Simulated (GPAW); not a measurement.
# GaAs (P6_3mc) in GPAW: further runs, part 3 of 3

GPAW 26.7.0.

**4. Band structure, PW91, spin-orbit coupling, no magnetisation**

Contents of run.py:

```python
import numpy as np
from ase.dft.bandgap import bandgap
from ase.io import read, write
from ase.units import GPa
from gpaw import GPAW, PW, setup_paths
from gpaw.spinorbit import soc_eigenstates

setup_paths.insert(0, '.')

atoms = read('GaAs.cif')

calc = GPAW(mode=PW(600),
            xc='GGA_X_PW91+GGA_C_PW91',
            kpts={'size': (6, 6, 3), 'gamma': True},
            occupations={'name': 'fermi-dirac', 'width': 0.05},
            nbands=18,
            convergence={'density': 1e-05, 'energy': 1e-05},
            maxiter=150,
            txt='gpaw.txt')
atoms.calc = calc
energy = atoms.get_potential_energy()
forces = atoms.get_forces()
stress = atoms.get_stress()
calc.write('gs.gpw')
write('result.traj', atoms)
print(f'Energy: {energy:.6f} eV')
print('Forces (eV/A):')
print(forces.round(4))
print('Stress (GPa):', (stress / GPa).round(3))
print('Fermi level:', round(calc.get_fermi_level(), 4), 'eV')
print(f'Gap: {bandgap(calc)[0]:.4f} eV, direct: {bandgap(calc, direct=True)[0]:.4f} eV')

path = atoms.cell.bandpath('GMKGALHA,LM,KH', npoints=60, eps=1e-4)
bs_calc = calc.fixed_density(kpts=path, symmetry='off', nbands=34,
                             convergence={'bands': 'CBM+6.0', 'eigenstates': 1e-6}, txt='bands.txt')
bs = bs_calc.band_structure()
bs.write('bs.json')
print(f'Gap on the path: {bandgap(bs_calc)[0]:.4f} eV')

soc = soc_eigenstates(bs_calc, theta=90, phi=45)
np.savetxt('soc_bands.dat', soc.eigenvalues(), fmt='%.4f')
mesh = soc_eigenstates('gs.gpw', theta=90, phi=45)
np.savetxt('soc_mesh.dat', mesh.eigenvalues(), fmt='%.4f')
print('Fermi level with spin-orbit coupling:', round(mesh.fermi_level, 4), 'eV')
```

Contents of GaAs.cif:

```cif
data_GaAs
_cell_length_a 3.99359044
_cell_length_b 3.99359044
_cell_length_c 6.58610919
_cell_angle_alpha 90.00000000
_cell_angle_beta 90.00000000
_cell_angle_gamma 120.00000000
_space_group_name_H-M_alt 'P6_3mc'
_space_group_name_Hall 'P 6c -2c'
_space_group_IT_number 186
loop_
_space_group_symop_operation_xyz
'x,y,z'
'x-y,x,z+1/2'
'-y,x-y,z'
'-x,-y,z+1/2'
'-x+y,-x,z'
'y,-x+y,z+1/2'
'y,x,z+1/2'
'x,x-y,z'
'x-y,-y,z+1/2'
'-y,-x,z'
'-x,-x+y,z+1/2'
'-x+y,y,z'
loop_
_atom_site_label
_atom_site_type_symbol
_atom_site_symmetry_multiplicity
_atom_site_Wyckoff_symbol
_atom_site_fract_x
_atom_site_fract_y
_atom_site_fract_z
_atom_site_occupancy
As1 As 2 b 0.6666666667 0.3333333333 0.8740159000 1
Ga1 Ga 2 b 0.6666666667 0.3333333333 0.4999841000 1
```

Potentials or basis: PAW data sets generated in the run's folder for this functional, pw.

Launch:

```sh
> gpaw-setup -f GGA_X_PW91+GGA_C_PW91 As Ga
> OMP_NUM_THREADS=1 python run.py
```

gpaw.txt:

```text
__  _  _
 | _ |_)|_||  |
 |__||  | ||/\| - 26.7.0

Input parameters:
  mode=PW(ecut=600.0),
  convergence={'density': 1e-05, 'energy': 1e-05},
  kpts=MonkhorstPack(size=(6, 6, 3), gamma=True),
  maxiter=150,
  nbands=18,
  occupations=Occupations(name='fermi-dirac', width=0.05),
  xc=XC(name='GGA_X_PW91+GGA_C_PW91')

Diagonalizing LCAO Hamiltonian
Converting LCAO to pw mode

        Ga
            As

            Ga
        As

Atoms  # Å, Bohr magnetons
|   | symbol |        x |        y |        z |    initial magnetic moments |
|---|--------|----------|----------|----------|-----------------------------|
| 0 |     As | 1.996795 | 1.152850 | 5.756364 | ( 0.0000,  0.0000,  0.0000) |
| 1 |     As | 0.000000 | 2.305701 | 2.463310 | ( 0.0000,  0.0000,  0.0000) |
| 2 |     Ga | 1.996795 | 1.152850 | 3.292950 | ( 0.0000,  0.0000,  0.0000) |
| 3 |     Ga | 0.000000 | 2.305701 | 6.586004 | ( 0.0000,  0.0000,  0.0000) |

Unit cell  # Å
| periodic |         x |        y |        z |  lengths |     angles |
|----------|-----------|----------|----------|----------|------------|
|      yes |  3.993590 | 0.000000 | 0.000000 | 3.993590 |  90.000000 |
|      yes | -1.996795 | 3.458551 | 0.000000 | 3.993590 |  90.000000 |
|      yes |  0.000000 | 0.000000 | 6.586109 | 6.586109 | 120.000000 |

Number of symmetries: 6
Symmetry operations  # r_c * U_cc + t_c -> r_c
|   | kind |            matrix            |
|---|------|------------------------------|
| 0 |  σ   |  1, 1, 0,  0,-1, 0,  0, 0, 1 |
| 1 |  E   |  1, 0, 0,  0, 1, 0,  0, 0, 1 |
| 2 |  C3  |  0, 1, 0, -1,-1, 0,  0, 0, 1 |
| 3 |  σ   |  0,-1, 0, -1, 0, 0,  0, 0, 1 |
| 4 |  σ   | -1, 0, 0,  1, 1, 0,  0, 0, 1 |
| 5 |  C3  | -1,-1, 0,  1, 0, 0,  0, 0, 1 |

BZ-sampling:
  Number of BZ points: 108
  Number of IBZ points: 17

  Monkhorst-Pack size: [6, 6, 3]
  Monkhorst-Pack shift: [0.08333333333333333, 0.08333333333333333, 0.0]

K-points  # in reciprocal-cell coordinates
|     |                                coordinates |     weight |
|-----|--------------------------------------------|------------|
|   0 | (  0.00000000,   0.00000000,   0.00000000) | 0.00925926 |
|   1 | (  0.00000000,   0.00000000,   0.33333333) | 0.01851852 |
|   2 | (  0.16666667,   0.00000000,  -0.33333333) | 0.05555556 |
|   3 | (  0.16666667,   0.00000000,   0.00000000) | 0.05555556 |
|   4 | (  0.16666667,   0.00000000,   0.33333333) | 0.05555556 |
|   5 | (  0.33333333,  -0.16666667,   0.00000000) | 0.05555556 |
|   6 | (  0.33333333,  -0.16666667,   0.33333333) | 0.11111111 |
|   7 | (  0.33333333,   0.00000000,  -0.33333333) | 0.05555556 |
|   8 | (  0.33333333,   0.00000000,   0.00000000) | 0.05555556 |
[... 68 lines left out ...]
    |   4s |  2.000 |      -9.019 |    1.164 |
    |   4p |  1.000 |      -2.620 |    1.164 |
    |    s |        |      18.192 |    1.164 |
    |    p |        |      24.592 |    1.164 |
    |    d |        |       0.000 |    1.164 |

    Using partial waves for Ga as LCAO basis

Reference energy: -228826.825455  # eV

eigensolver:
  PPCG
  Converge bands: occupied
  niter=2

density mixing:
  MSR1-Mixer
  Pratt-step length: 0.05
  Maximum mixing coefficient: 0.75
  Old densities: 10
  SVD Regularization: 0.005
  Good broyden scale: 1.0
  Trust region scale: 1.0
  Backstep threshold: 4.0
  History deletion threshold: 6.0
  Fourier metric: weight=20.0, sigma=0.015

occupation numbers:
  Fermi-Dirac:
    width: 0.0500  # eV

poisson solver:
  ecut: 4800.0  # eV

xc functional:
  name: GGA_X_PW91+GGA_C_PW91 with 2 nearest neighbor stencil

convergence criteria:
- Maximum integral of absolute [dens]ity change: 1e-05 electrons / valence electron
- Maximum [total energy] change in last 3 cyles: 1e-05 eV / valence electron
- Maximum integral of absolute [eigenst]ate change: 4e-08 eV^2 / valence electron
maximum number of iterations: 150

SCF iterations
|iter     | |      energy | eigst |  dens |
|---------|-|-------------|-------|-------|
|iter:   1| |  -16.680681 | -0.65 |       |
|iter:   2| |  -16.643668 | -2.96 | -0.89 |
|iter:   3| |  -16.481090 | -2.13 | -0.92 |
|iter:   4| |  -16.483375 | -3.80 | -1.52 |
|iter:   5| |  -16.483716 | -4.68 | -2.04 |
|iter:   6| |  -16.483748 | -5.96 | -2.81 |
|iter:   7| |  -16.483750c| -7.34 | -3.53 |
|iter:   8| |  -16.483750c| -8.10c| -4.07 |
|iter:   9| |  -16.483750c| -7.91c| -4.46 |
|iter:  10| |  -16.483750c| -8.71c| -5.36c|

Converged in 10 steps
Energy contributions relative to reference atoms: (reference = -228826.825455)

Energy contributions:
  Kinetic:          52.145348
  Coulomb:         -46.222156
  Zero:              0.040452
  External:          0.000000
  Xc:              -22.447329
  Entropy:          -0.000131
  Spinorbit:         0.000000
  ----------------------------
  Free energy:     -16.483815
  Extrapolated:    -16.483750

dipole moment: (-0.000035, -0.000058, 20.708709)  # |e|*Ang

Fermi level: 5.149
Eigenvalues  # (at kpt = [0.000, 0.000, 0.000])
| band index |      eig [eV] | occ [0-2] |
|------------|---------------|-----------|
|          0 |        -7.875 |     2.000 |
|          1 |        -6.278 |     2.000 |
|          2 |        -1.790 |     2.000 |
|          3 |         3.653 |     2.000 |
|          4 |         3.653 |     2.000 |
|          5 |         4.709 |     2.000 |
[... 8 lines left out ...]
|         14 |        10.320 |     0.000 |
|         15 |        12.202 |     0.000 |
|        ... |               |           |
|         17 |        12.958 |     0.000 |

Gap: 0.476 eV
Transition (v -> c):
  (s=0, k=0, n=7, [0.00, 0.00, 0.00]) -> (s=0, k=0, n=8, [0.00, 0.00, 0.00])
No difference between direct/indirect transitions

Forces  # eV/Ang
|        x |        y |        z |
|----------|----------|----------|
| -0.00000 |  0.00000 | -0.02348 |  # As   0
|  0.00000 | -0.00000 | -0.02357 |  # As   1
| -0.00000 |  0.00000 |  0.02347 |  # Ga   2
|  0.00000 |  0.00000 |  0.02348 |  # Ga   3

Stress tensor  # eV/Ang^3
|         x |         y |         z |
|-----------|-----------|-----------|
| -0.022227 |  0.000000 |  0.000000 |
|  0.000000 | -0.022227 |  0.000000 |
|  0.000000 |  0.000000 | -0.021101 |

# Writing to gs.gpw (mode='')
```

stdout:

```text
Energy: -16.483750 eV
Forces (eV/A):
[[-0.      0.     -0.0235]
 [ 0.     -0.     -0.0236]
 [-0.      0.      0.0235]
 [ 0.      0.      0.0235]]
Stress (GPa): [-3.561 -3.561 -3.381  0.     0.     0.   ]
Fermi level: 5.1494 eV
Gap: 0.4761 eV, direct: 0.4761 eV
Gap on the path: 0.4761 eV
Fermi level with spin-orbit coupling: 5.1955 eV
```

Run time: 70 s. Hardware: 1 thread of Arm Neoverse V1, shared host; peak memory 0.37 GiB.

What came out:

```
Free energy             : -16.4838 eV
Pressure                : 3.5 GPa
Largest force           : 0.024 eV/Å
Band gap on the k mesh  : 0.36 eV, direct
Band gap along the path : 0.36 eV, direct
```

Forces in eV/Å, atoms in the order of the input:
```
As   0.000  0.000 -0.023
As   0.000  0.000 -0.024
Ga   0.000  0.000  0.023
Ga   0.000  0.000  0.023
```

Stress tensor (GPa, compression positive):
```
3.56 0.00 0.00
0.00 3.56 0.00
0.00 0.00 3.38
```

Levels at the corners of the path, in eV from the valence-band top:
```csv
point,band 14,band 15,band 16,band 17,band 18,band 19
Γ,-0.10,0.00,0.00,0.36,0.36,0.60
M,-2.54,-1.33,-1.33,1.21,1.21,2.19
K,-3.16,-2.92,-2.92,2.12,2.12,4.42
Γ,-0.10,0.00,0.00,0.36,0.36,0.60
A,-0.72,-0.72,-0.72,1.33,1.33,1.33
L,-2.18,-2.18,-2.18,1.17,1.17,1.17
H,-1.88,-1.83,-1.83,1.92,1.92,1.96
A,-0.72,-0.72,-0.72,1.33,1.33,1.33
L,-2.18,-2.18,-2.18,1.17,1.17,1.17
M,-2.54,-1.33,-1.33,1.21,1.21,2.19
K,-3.16,-2.92,-2.92,2.12,2.12,4.42
H,-1.88,-1.83,-1.83,1.92,1.92,1.96
```

Caveat: spin-orbit coupling was added after a scalar SCF, so levels and gaps hold it while energy, forces, pressure and moments don't; this program's spin-orbit splittings come out too wide for heavy elements. As with any semilocal functional, this PW91 gap is likely too small.

**5. Summary**

| task | level | potentials or basis | spin | data set | band path | band points | spin axis theta (degrees) | spin axis phi (degrees) | gap on the mesh (eV) | pressure (GPa) | largest force (eV/Å) |
| --- | --- | --- | --- | --- | --- | --- | --- | --- | --- | --- | --- |
| equation of state | LDA | JTH PAW 2.0, LDA, pw | off | As jth, Ga jth | - | - | - | - | - | - | - |
| band structure | mBEEF | GPAW PAW data sets (gpaw-data 1.2.1), pw | SOC, no magnetisation | - | GMKGALHA,LM,KH | 60 | 54.7 | 45 | 0.81 | 0.8 | 0.01 |
| band structure | PW91 | PAW data sets generated in the run's folder for this functional, pw | SOC, no magnetisation | - | GMKGALHA,LM,KH | 60 | 90 | 45 | 0.36 | 3.5 | 0.02 |

Alike in all rows: cell as given; k mesh 6 × 6 × 3; cutoff (eV) 600; smearing fermi-dirac 0.05 eV.

Caveats: spin-orbit coupling was added after a scalar SCF, so levels and gaps hold it while energy, forces, pressure and moments don't (some runs); this program's spin-orbit splittings come out too wide for heavy elements (some runs); the program truncates these outside data sets (some runs); the PAW data sets were made with another functional, which shifts forces and pressure a little (some runs).

Total energies depend on the potentials used, so only differences within one code and one set of settings carry meaning.
